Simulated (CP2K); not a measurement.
The system is NbRu.

```xyz
2
Lattice="3.0000 0.0000 0.0000 0.0000 3.0000 0.0000 0.0000 0.0000 3.3800" Properties=species:S:1:pos:R:3 pbc="T T T"
Ru    1.5000    1.5000    1.6900
Nb    0.0000    0.0000    0.0000
```

```yaml
Program: CP2K 2026.2
Task: relaxation of cell and atoms
Functional: PBEsol
Potentials_or_basis: POTENTIAL_UZH Ru GTH-PBE-q16, Nb GTH-PBE-q13; TZVP-MOLOPT-PBE-GTH basis
Density_cutoff: 6123 eV
k_mesh: 7 × 7 × 6
Occupations: fermi-dirac, width 0.01 eV
Spin: no spin polarisation
```

At the start: pressure 7.8 GPa; volume 15.21 Å³/atom.

Task: Where does the relaxation end?

Result: Over 10 steps the energy falls by 17.2 meV/atom and the volume is 15.64 Å³/atom (+2.8 %); space group P4/mmm (No. 123, to 0.05 Å).

The path:
```csv
step,energy change (eV),largest force (eV/Å),volume (Å³)
1,0.0000,0.0000,30.42
2,-0.0083,0.0000,30.57
3,-0.0290,0.0000,31.35
4,-0.0295,0.0000,31.40
5,-0.0311,0.0000,31.47
6,-0.0326,0.0000,31.46
7,-0.0343,0.0000,31.36
8,-0.0344,0.0000,31.31
9,-0.0345,0.0000,31.28
10,-0.0345,0.0000,31.28
```

Final structure:
```
Ru Nb
1.0
     3.06156    0.00000    0.00000
     0.00000    3.06156    0.00000
     0.00000    0.00000    3.33682
Ru Nb
1 1
Direct
  0.50000 0.50000 0.50000
  0.00000 0.00000 0.00000
```

Caveat: the potentials were made for another functional, which shifts forces and pressure; the basis of atomic orbitals isn't converged, which shifts pressures, moduli and gaps.

Cost: the PBEsol cell relaxation behind this (2 atoms in its input) took 8.9 min of wall time on one thread of Arm Neoverse V2. Command: `OMP_NUM_THREADS=1 cp2k.psmp -i nbru_vcrelax.inp -o nbru_vcrelax.out`. The host was shared with other jobs.
